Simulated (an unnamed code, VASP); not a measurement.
This is a calculation of HgS for VASP 6.6.1.

INCAR

```
PREC = Accurate
ENCUT = 520
EDIFF = 1E-7
ISMEAR = 0
SIGMA = 0.014
LREAL = F
LASPH = T
NELM = 60
ALGO = Fast
ISIF = 2
LWAVE = F
LCHARG = F
GGA = PE
```

Contents of KPOINTS:

```
Automatic mesh
0
Gamma
  8 8 8
```

Contents of POSCAR:

```
HgS
1.0
    0.0000000000      2.9258500000      2.9258500000
    2.9258500000      0.0000000000      2.9258500000
    2.9258500000      2.9258500000      0.0000000000
Hg S
1 1
Direct
    0.0000000000      0.0000000000      0.0000000000
    0.7500000000      0.7500000000      0.7500000000
```

Potentials or basis: VASP PAW PBE potentials, release 64 (Hg, S).

Command:

```bash
$ cat potpaw_PBE.64/Hg/POTCAR potpaw_PBE.64/S/POTCAR > POTCAR
$ mpirun -np 1 vasp_std > vasp.out
```

Question: Translate it to the unnamed code. Potentials there: unnamed-code PAW.

Answer: As run (the cutoff follows the program's own potentials):

The input input.yaml:

```yaml
crystal:
  lattice:
    - [0.0, 2.92585, 2.92585]
    - [2.92585, 0.0, 2.92585]
    - [2.92585, 2.92585, 0.0]
  atoms:
    - { symbol: Hg, position: [0.0, 0.0, 0.0] }
    - { symbol: S, position: [0.75, 0.75, 0.75] }
hamiltonian:
  xc: pbe
  pseudopotentials: { kind: paw }
kpoints:
  mp_grid: { grid: [8, 8, 8] }
scf:
  occupations: { method: gaussian, width: 0.014 }
output:
  forces: true
  stress: true
  eigenvalues: true
```

Potentials or basis: unnamed-code PAW.

Run with:

```console
$ dft run input.yaml --threads 2 --pin off --max-ram 5632MiB --backend cpu --events-out ev --progress --plain --runs-dir out
```

Both were run:

|  | VASP | unnamed code | unnamed code less VASP |
| --- | --- | --- | --- |
| gap on the k mesh at the Fermi level (eV) | none | none | - |
| pressure (GPa) | 4.6 | 4.3 | -0.33 |

A gap of «none» marks a metal or a gap that the smearing closes. The two sets of potentials don't hold the same shells in valence.

Spin-orbit coupling is left out, which matters for the levels of Hg.

Run times:

- unnamed code: 1.9 s of wall time on 2 threads of an Intel Xeon at 2.5 GHz (Skylake/Cascade Lake), started by `dft run input.yaml --threads 2 --pin off --max-ram 5632MiB --backend cpu --events-out ev --progress --plain --runs-dir out`.

Each time is that of a single run on a host shared with other jobs, which can slow it. A run may also have computed things that aren't shown. The unnamed code was a development build. These times show the scale of the cost.
